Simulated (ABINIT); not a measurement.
# HfS2 (P-3m1) in ABINIT: notebook

One crystal, HfS2, is run at these levels: PBE, HSE06; tasks: single point.

Program: ABINIT 10.8.3 (patched build). These are calculated values, not measurements. Logs are shortened: lines on timing, memory, paths and dates and some standing lists are left out, and cuts for length are marked. The log counts tension as positive stress, the text compression.

**The experiment to reproduce.**

“Stress-Tuned Optical Transitions in Layered 1T-MX2 (M=Hf, Zr, Sn; X=S, Se) Crystals”, 2022, pmc:9565717 quotes, for a bulk crystal of HfS2: band gap 1.96 eV (indirect).

From “Stress-Tuned Optical Transitions in Layered 1T-MX2 (M= Hf, Zr, Sn; X= S, Se) Crystals”, 2022, arxiv:2210.12074, for a bulk crystal of HfS2: band gap 1.96 eV (indirect).

How close the calculation comes is told below.

## Step 1: The crystal as given

It takes space group P-3m1 (No. 164, trigonal). Conventional cell: a = 3.640 Å, b = 3.640 Å, c = 6.056 Å, α = 90.00°, β = 90.00°, γ = 120.00°. Hf (site symmetry -3m) is surrounded by 6 S at 2.54 Å. S (site symmetry 3m) has 3 Hf at 2.54 Å as nearest neighbours.

The cell is a database's computed one.

## Step 2: Single point, PBE

The input, run.abi:

```
# Pseudopotentials
pp_dirpath "./"
pseudos "72_Hf_12_2.3_3.0_pbe_n_v1.0.psp8, 16_S_6_1.8_1.9_pbe_n_v1.0.psp8"

# Structure
acell 3*1.0 Angstrom
rprim
     3.6396641800     0.0000000000     0.0000000000
    -1.8198320900     3.1520416411     0.0000000000
     0.0000000000     0.0000000000     6.0555624700
ntypat 2
znucl 72 16
natom 3
typat 1 2 2
xred
     0.0000000000     0.0000000000     0.0000000000
     0.3333333333     0.6666666667     0.2360479500
     0.6666666667     0.3333333333     0.7639520500

# Plane-wave basis
ecut 18.0

# k points
kptopt 1
ngkpt 6 6 4
nshiftk 1
shiftk 0.0 0.0 0.0

# Exchange and correlation
ixc 11

# Bands and occupations
nband 14
occopt 1

# SCF cycle
nstep 100
tolvrs 1.0e-10
diemac 6.0

# Output
iomode 3
prtwf 0
prtden 0
prteig 0
prtebands 0
enunit 2
```

Potentials or basis: SPMS NC PBE v1.0.

The run is started by

```
$ mpirun --bind-to none -np 8 abinit run.abi > log 2>&1
```

run.abo:

```text
.Version 10.8.3 of ABINIT
 Symmetries : space group P-3 m 1 (#164); Bravais hP (primitive hexag.)
================================================================================
 Values of the parameters that define the memory need of the present run
     intxc =       0    ionmov =       0      iscf =       7    lmnmax =       8
     lnmax =       8     mgfft =      45  mpssoang =       4    mqgrid =    3001
     natom =       3  nloc_mem =       1    nspden =       1   nspinor =       1
    nsppol =       1      nsym =      12    n1xccc =    2501    ntypat =       2
    occopt =       1   xclevel =       2
       mpw =        1726          nfft =       40500          nkpt =          24
================================================================================
================================================================================

--------------------------------------------------------------------------------
------------- Echo of variables that govern the present computation ------------
--------------------------------------------------------------------------------
 -outvars: echo values of preprocessed input variables --------
            acell      1.8897261259E+00  1.8897261259E+00  1.8897261259E+00 Bohr
              amu      1.78490000E+02  3.20660000E+01
           diemac      6.00000000E+00
             ecut      1.80000000E+01 Hartree
           enunit           2
              ixc          11
         kptrlatt        6    0    0      0    6    0      0    0    4
          kptrlen      4.12678109E+01
            natom           3
            nband          14
            ngfft          30      30      45
             nkpt          24
            nstep         100
             nsym          12
           ntypat           2
           prtden           0
        prtebands           0
           prteig           0
            prtwf           0
            rprim      3.6396641800E+00  0.0000000000E+00  0.0000000000E+00
                      -1.8198320900E+00  3.1520416411E+00  0.0000000000E+00
                       0.0000000000E+00  0.0000000000E+00  6.0555624700E+00
          spgroup         164
           tolvrs      1.00000000E-10
            typat      1  2  2
           xangst      0.0000000000E+00  0.0000000000E+00  0.0000000000E+00
                      -4.5901713174E-16  2.1013610941E+00  1.4294031071E+00
                       1.8198320900E+00  1.0506805470E+00  4.6261593629E+00
            xcart      0.0000000000E+00  0.0000000000E+00  0.0000000000E+00
                      -8.6741666610E-16  3.9709969594E+00  2.7011803960E+00
                       3.4389842452E+00  1.9854984797E+00  8.7421742106E+00
             xred      0.0000000000E+00  0.0000000000E+00  0.0000000000E+00
                       3.3333333333E-01  6.6666666667E-01  2.3604795000E-01
                       6.6666666667E-01  3.3333333333E-01  7.6395205000E-01
            znucl       72.00000   16.00000

================================================================================

 chkinp: Checking input parameters for consistency.

================================================================================
== DATASET  1 ==================================================================

--- !DatasetInfo
iteration_state: {dtset: 1, }
dimensions: {natom: 3, nkpt: 24, mband: 14, nsppol: 1, nspinor: 1, nspden: 1, mpw: 1726, }
cutoff_energies: {ecut:  18.0, pawecutdg:  -1.0, }
electrons: {nelect:   2.40000000E+01, charge:   0.00000000E+00, occopt:   1.00000000E+00, tsmear:   1.00000000E-02, }
meta: {optdriver: 0, ionmov: 0, optcell: 0, iscf: 7, paral_kgb: 0, }
...

 Exchange-correlation functional for the present dataset will be:
  GGA: Perdew-Burke-Ernzerhof functional - ixc=11
  J.P.Perdew, K.Burke, M.Ernzerhof, PRL 77, 3865 (1996)

 Real(R)+Recip(G) space primitive vectors, cartesian coordinates (Bohr,Bohr^-1):
 R(1)=  6.8779685  0.0000000  0.0000000  G(1)=  0.1453918  0.0839420  0.0000000
 R(2)= -3.4389842  5.9564954  0.0000000  G(2)=  0.0000000  0.1678840  0.0000000
 R(3)=  0.0000000  0.0000000 11.4433546  G(3)=  0.0000000  0.0000000  0.0873870
 Unit cell volume ucvol=  4.6881808E+02 bohr^3
 Angles (23,13,12)=  9.00000000E+01  9.00000000E+01  1.20000000E+02 degrees

 getcut: wavevector=  0.0000  0.0000  0.0000  ngfft=  30  30  45
         ecut(hartree)=     18.000   => boxcut(ratio)=   2.01325

--- Pseudopotential description ------------------------------------------------
- pspini: atom type   1  psp file is ./72_Hf_12_2.3_3.0_pbe_n_v1.0.psp8
    8   11    3    4       600   0.00000      pspcod,pspxc,lmax,lloc,mmax,r2well
    5.99000000000000    5.40000000000000    0.00000000000000   rchrg,fchrg,qchrg
     nproj     2     2     2     2
     extension_switch     1

- pspini: atom type   2  psp file is ./16_S_6_1.8_1.9_pbe_n_v1.0.psp8
    8   11    2    4       600   0.00000      pspcod,pspxc,lmax,lloc,mmax,r2well
    5.99000000000000    6.00000000000000    0.00000000000000   rchrg,fchrg,qchrg
     nproj     2     2     2
     extension_switch     1

   1.31614407E+03                                ecore*ucvol(ha*bohr**3)
--------------------------------------------------------------------------------

================================================================================

--- !BeginCycle
iteration_state: {dtset: 1, }
solver: {iscf: 7, nstep: 100, nline: 4, wfoptalg: 0, }
tolerances: {tolvrs: 1.00E-10, }
...

     iter   Etot(hartree)      deltaE(h)  residm     vres2
 ETOT  1  -78.598022897424    -7.860E+01 4.450E-02 1.241E+02
 ETOT  2  -78.616346979552    -1.832E-02 1.463E-02 2.200E+02
 ETOT  3  -78.669682979495    -5.334E-02 1.805E-03 5.108E+00
 ETOT  4  -78.670538029297    -8.550E-04 1.649E-03 4.561E-02
 ETOT  5  -78.670553687923    -1.566E-05 9.224E-04 9.330E-04
 ETOT  6  -78.670553955778    -2.679E-07 6.765E-04 2.304E-04
 ETOT  7  -78.670553994680    -3.890E-08 4.937E-04 2.444E-06
 ETOT  8  -78.670553995300    -6.192E-10 3.764E-04 6.324E-08
 ETOT  9  -78.670553995318    -1.852E-11 2.484E-04 1.067E-08
 ETOT 10  -78.670553995319    -8.953E-13 1.650E-04 3.744E-10
 ETOT 11  -78.670553995321    -1.833E-12 1.056E-04 2.445E-11

 At SCF step   11       vres2   =  2.45E-11 < tolvrs=  1.00E-10 =>converged.

 Cartesian components of stress tensor (hartree/bohr^3)
  sigma(1 1)= -4.77882731E-05  sigma(3 2)=  0.00000000E+00
  sigma(2 2)= -4.77882730E-05  sigma(3 1)=  0.00000000E+00
  sigma(3 3)= -7.00036053E-05  sigma(2 1)=  0.00000000E+00

--- !ResultsGS
iteration_state: {dtset: 1, }
comment   : Summary of ground state results
lattice_vectors:
- [  6.8779685,   0.0000000,   0.0000000, ]
- [ -3.4389842,   5.9564954,   0.0000000, ]
- [  0.0000000,   0.0000000,  11.4433546, ]
lattice_lengths: [   6.87797,    6.87797,   11.44335, ]
lattice_angles: [ 90.000,  90.000, 120.000, ] # degrees, (23, 13, 12)
lattice_volume:   4.6881808E+02
convergence: {deltae: -1.833E-12, res2:  2.445E-11, residm:  1.056E-04, diffor: null, }
etotal    :  -7.86705540E+01
entropy   :   0.00000000E+00
fermie    :   1.26301486E-01
cartesian_stress_tensor: # hartree/bohr^3
- [ -4.77882731E-05,   0.00000000E+00,   0.00000000E+00, ]
- [  0.00000000E+00,  -4.77882730E-05,   0.00000000E+00, ]
- [  0.00000000E+00,   0.00000000E+00,  -7.00036053E-05, ]
pressure_GPa:   1.6238E+00
xred      :
- [  0.0000E+00,   0.0000E+00,   0.0000E+00, Hf]
- [  3.3333E-01,   6.6667E-01,   2.3605E-01,  S]
- [  6.6667E-01,   3.3333E-01,   7.6395E-01,  S]
cartesian_forces: # hartree/bohr
- [ -0.00000000E+00,  -0.00000000E+00,  -0.00000000E+00, ]
- [ -0.00000000E+00,   9.04103848E-29,   3.73395009E-03, ]
- [ -0.00000000E+00,  -9.04103848E-29,  -3.73395009E-03, ]
force_length_stats: {min:   0.00000000E+00, max:   3.73395009E-03, mean:   2.48930006E-03, }
...

 Integrated electronic density in atomic spheres:
 ------------------------------------------------
 Atom  Sphere_radius  Integrated_density
    1        2.00000          8.31664832
    2        2.00000          3.97018299
    3        2.00000          3.97018299
================================================================================

 ----iterations are completed or convergence reached----

 Mean square residual over all n,k,spin=   85.956E-08; max=  10.560E-05
 reduced coordinates (array xred) for    3 atoms
       0.000000000000      0.000000000000      0.000000000000
       0.333333333333      0.666666666667      0.236047950000
       0.666666666667      0.333333333333      0.763952050000
 rms dE/dt=  2.0143E-02; max dE/dt=  4.2729E-02; dE/dt below (all hartree)
    1       0.000000000000      0.000000000000      0.000000000000
    2       0.000000000000     -0.000000000000     -0.042728914932
    3       0.000000000000      0.000000000000      0.042728914932

 cartesian coordinates (angstrom) at end:
    1      0.00000000000000     0.00000000000000     0.00000000000000
    2     -0.00000000000000     2.10136109406667     1.42940310714044
    3      1.81983209000000     1.05068054703333     4.62615936285956

 cartesian forces (hartree/bohr) at end:
    1     -0.00000000000000    -0.00000000000000    -0.00000000000000
    2     -0.00000000000000     0.00000000000000     0.00373395008730
    3     -0.00000000000000    -0.00000000000000    -0.00373395008730
 frms,max,avg= 1.7602010E-03 3.7339501E-03   0.000E+00  0.000E+00  0.000E+00 h/b

 cartesian forces (eV/Angstrom) at end:
    1     -0.00000000000000    -0.00000000000000    -0.00000000000000
    2     -0.00000000000000     0.00000000000000     0.19200743347238
    3     -0.00000000000000    -0.00000000000000    -0.19200743347238
 frms,max,avg= 9.0513172E-02 1.9200743E-01   0.000E+00  0.000E+00  0.000E+00 e/A
 length scales=  1.889726125908  1.889726125908  1.889726125908 bohr
              =  1.000000000000  1.000000000000  1.000000000000 angstroms
 Fermi (or HOMO) energy (hartree) =   0.12630   Average Vxc (hartree)=  -0.35307
 Eigenvalues (hartree) for nkpt=  24  k points:
 kpt#   1, nband= 14, wtk=  0.00694, kpt=  0.0000  0.0000  0.0000 (reduced coord)
  -2.14983   -0.99805   -0.99393   -0.99393   -0.34957   -0.28875   -0.03890    0.02671
   0.02671    0.12545    0.12630    0.12630    0.20299    0.20303
 prteigrs : prtvol=0 or 1, do not print more k-points.

 Fermi (or HOMO) energy (eV) =   3.43684   Average Vxc (eV)=  -9.60746
 Eigenvalues (   eV  ) for nkpt=  24  k points:
 kpt#   1, nband= 14, wtk=  0.00694, kpt=  0.0000  0.0000  0.0000 (reduced coord)
 -58.49990  -27.15823  -27.04631  -27.04631   -9.51232   -7.85717   -1.05855    0.72691
   0.72691    3.41358    3.43684    3.43684    5.52362    5.52475
 prteigrs : prtvol=0 or 1, do not print more k-points.

--- !EnergyTerms
iteration_state     : {dtset: 1, }
comment             : Components of total free energy in Hartree
kinetic             :  2.20575717517552E+01
hartree             :  1.90576644026953E+01
xc                  : -2.01695082688846E+01
Ewald energy        : -4.65583702050105E+01
psp_core            :  2.80736628574588E+00
local_psp           : -5.30694453483856E+01
non_local_psp       : -2.79583261323663E+00
total_energy        : -7.86705539953208E+01
total_energy_eV     : -2.14073483095198E+03
band_energy         : -1.10260475792631E+01
...

 Cartesian components of stress tensor (hartree/bohr^3)
  sigma(1 1)= -4.77882731E-05  sigma(3 2)=  0.00000000E+00
  sigma(2 2)= -4.77882730E-05  sigma(3 1)=  0.00000000E+00
  sigma(3 3)= -7.00036053E-05  sigma(2 1)=  0.00000000E+00

-Cartesian components of stress tensor (GPa)         [Pressure=  1.6238E+00 GPa]
- sigma(1 1)= -1.40597953E+00  sigma(3 2)=  0.00000000E+00
- sigma(2 2)= -1.40597953E+00  sigma(3 1)=  0.00000000E+00
- sigma(3 3)= -2.05957717E+00  sigma(2 1)=  0.00000000E+00

== END DATASET(S) ==============================================================
================================================================================

 -outvars: echo values of variables after computation  --------
            acell      1.8897261259E+00  1.8897261259E+00  1.8897261259E+00 Bohr
           etotal     -7.8670553995E+01
            fcart     -0.0000000000E+00 -0.0000000000E+00 -0.0000000000E+00
                      -0.0000000000E+00  9.0410384786E-29  3.7339500873E-03
                      -0.0000000000E+00 -9.0410384786E-29 -3.7339500873E-03
            rprim      3.6396641800E+00  0.0000000000E+00  0.0000000000E+00
                      -1.8198320900E+00  3.1520416411E+00  0.0000000000E+00
                       0.0000000000E+00  0.0000000000E+00  6.0555624700E+00
           strten     -4.7788273060E-05 -4.7788272969E-05 -7.0003605292E-05
                       0.0000000000E+00  0.0000000000E+00  0.0000000000E+00
           xangst      0.0000000000E+00  0.0000000000E+00  0.0000000000E+00
                      -4.5901713174E-16  2.1013610941E+00  1.4294031071E+00
                       1.8198320900E+00  1.0506805470E+00  4.6261593629E+00
             xred      0.0000000000E+00  0.0000000000E+00  0.0000000000E+00
                       3.3333333333E-01  6.6666666667E-01  2.3604795000E-01
                       6.6666666667E-01  3.3333333333E-01  7.6395205000E-01
 Calculation completed.
```

It took 3 s on 8 MPI ranks of Arm Neoverse V2, shared host; peak memory 0.48 GiB.

What came out:

```yaml
Free_energy: -2140.7348 eV
Pressure: 1.6 GPa
Largest_force: 0.192 eV/Å
Band_gap_on_the_k_mesh: 1.24 eV, indirect (least direct gap 2.00 eV)
Valence_electrons_inside_the_program's_atomic_spheres: Hf 8.32; S 3.97
```

Forces in eV/Å, atoms in the order of the input:
```
Hf   0.000  0.000  0.000
S    0.000  0.000  0.192
S    0.000  0.000 -0.192
```

Levels at points of the mesh, in eV from the valence-band top:
```csv
k point,band 8,band 9,band 10,band 11,band 12,band 13,band 14
"(0.00, 0.00, 0.00)",-2.71,-2.71,-0.02,0.00,0.00,2.09,2.09
"(0.50, 0.00, 0.00)",-2.80,-2.40,-2.34,-1.70,-1.19,1.39,4.13
"(0.00, 0.00, 0.50)",-2.68,-2.68,-1.55,-0.09,-0.09,2.06,2.06
"(0.50, 0.00, 0.50)",-3.26,-2.50,-2.23,-1.02,-0.86,1.24,4.12
```

Caveat: spin-orbit coupling is left out, which moves the levels of the heavy elements; this functional lacks dispersion, which binds the layers, so the pressure and a relaxed spacing across them are unreliable.

## Step 3: Single point, HSE06

Edit run.abi of step 2 so:

```diff
@@ -29,3 +29,3 @@
 # Exchange and correlation
-ixc 11
+ixc -428
 
@@ -36,5 +36,5 @@
 # SCF cycle
-nstep 100
-tolvrs 1.0e-10
+nstep 60
 diemac 6.0
+toldfe 1.0e-7
```

Potentials or basis: SPMS NC PBE v1.0.

The run is started by

```
$ mpirun --bind-to none -np 8 abinit run.abi > log 2>&1
```

Run time: 34 min. Hardware: 8 MPI ranks of Arm Neoverse V2, shared host; peak memory 1 GiB.

The run converged. Its results:

```
Free energy                                           : -2140.9525 eV
Pressure                                              : 0.8 GPa
Largest force                                         : 0.040 eV/Å
Band gap on the k mesh                                : 2.10 eV, indirect (least direct gap 2.94 eV)
Valence electrons inside the program's atomic spheres : Hf 8.26; S 3.98
```

Forces on the atoms (eV/Å):
```
Hf   0.000  0.000  0.000
S    0.000  0.000  0.040
S    0.000  0.000 -0.040
```

Levels at points of the mesh, in eV from the valence-band top:
```csv
k point,band 9,band 10,band 11,band 12,band 13,band 14
"(0.00, 0.00, 0.00)",-2.97,-0.03,0.00,0.00,3.06,3.06
"(0.50, 0.00, 0.00)",-2.64,-2.51,-1.89,-1.35,2.23,5.28
"(0.00, 0.00, 0.50)",-2.94,-1.69,-0.09,-0.09,3.03,3.03
"(0.50, 0.00, 0.50)",-2.76,-2.42,-1.17,-0.98,2.10,5.31
```

Caveat: Libxc's HSE differs a little from that of other programs; the potentials were made for another functional, which shifts forces and pressure; spin-orbit coupling is left out, which moves the levels of the heavy elements; this functional lacks dispersion, which binds the layers, so the pressure and a relaxed spacing across them are unreliable.

## Step 4: Against experiment

Step 2. A measured gap of HfS2 is 1.96 eV (indirect; quoted in “Stress-Tuned Optical Transitions in Layered 1T-MX2 (M=Hf, Zr, Sn; X=S, Se) Crystals”, 2022, pmc:9565717); the calculated 1.24 eV misses it by -0.72 eV. Spin-orbit coupling on Hf is left out. The value is that of PBE on a finite k mesh, which can miss the band edges, without temperature or zero-point motion. Semilocal functionals fall short of measured gaps as a rule. The cell is a database's relaxed one, not the measured one, which moves gaps too.

Step 3. Measured gap of HfS2: 1.96 eV (indirect; quoted in “Stress-Tuned Optical Transitions in Layered 1T-MX2 (M= Hf, Zr, Sn; X= S, Se) Crystals”, 2022, arxiv:2210.12074). This calculation gives 2.10 eV (+0.14 eV). Spin-orbit coupling on Hf is left out. The value is that of HSE06 on a finite k mesh, which can miss the band edges, without temperature or zero-point motion. The cell is a database's relaxed one, not the measured one, which moves gaps too.
